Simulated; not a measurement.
Set up this calculation, as the native input.

```yaml
Task: single point
Functional: PBE
Potentials_or_basis: built-in PAW
Cutoff: "420 eV (not typed: the program's choice for these potentials)"
k_mesh: 5 × 7 × 4
Occupations: fermi-dirac, width 0.05 eV
Spin: collinear spin, ferromagnetic start
Starting_moments: "[1.5, 1.5, 1.5, 1.5, 0.0, 0.0, 0.0, 0.0] μB"
Fixed_moment: 6 μB
```

FeP:

```
Fe P
1.0
     5.18700    0.00000    0.00000
     0.00000    3.09300    0.00000
     0.00000    0.00000    5.79300
Fe P
4 4
Direct
  0.49500 0.75000 0.30000
  0.50500 0.25000 0.70000
  0.00500 0.25000 0.80000
  0.99500 0.75000 0.20000
  0.31000 0.75000 0.93000
  0.69000 0.25000 0.07000
  0.19000 0.25000 0.43000
  0.81000 0.75000 0.57000
```

The input as run:

input.yaml

```yaml
crystal:
  lattice:
    - [5.187, 0.0, 0.0]
    - [0.0, 3.093, 0.0]
    - [0.0, 0.0, 5.793]
  atoms:
    - { symbol: Fe, position: [0.495, 0.75, 0.3], spin: 1.5 }
    - { symbol: Fe, position: [0.505, 0.25, 0.7], spin: 1.5 }
    - { symbol: Fe, position: [0.005, 0.25, 0.8], spin: 1.5 }
    - { symbol: Fe, position: [0.995, 0.75, 0.2], spin: 1.5 }
    - { symbol: P, position: [0.31, 0.75, 0.93] }
    - { symbol: P, position: [0.69, 0.25, 0.07] }
    - { symbol: P, position: [0.19, 0.25, 0.43] }
    - { symbol: P, position: [0.81, 0.75, 0.57] }
hamiltonian:
  xc: pbe
  pseudopotentials: { kind: paw }
magnetization:
  spin_polarized: true
  initial_magnetization: 6.0
  spin_locking: { lock_magnetization: hard }
kpoints:
  mp_grid: { grid: [5, 7, 4] }
scf:
  occupations: { method: fermi_dirac, width: 0.05 }
  lower_state_search: "off"
output:
  forces: true
  stress: true
  eigenvalues: true
```

Potentials or basis: built-in PAW.

The run is started by

```bash
$ dft run input.yaml --threads 4 --pin off --max-ram 11264MiB --backend cpu --events-out ev --progress --plain --runs-dir out
```

Results of the run:

```yaml
Pressure: 4.8 GPa
Largest_force: 0.438 eV/Å
Net_moment: 6.00 μB per cell
Absolute_moment: 6.51 μB per cell
Site_moments: Fe +1.50; P -0.02 μB
```

Caveat: the total moment is fixed, so each spin has its own Fermi level; only a ferromagnetic start was run, and an antiferromagnetic order may lie lower in energy; the thresholds are loose for stress.

Wall time 6.6 s on 4 threads of Arm Neoverse V2 (shared host), peak memory 0.58 GiB.
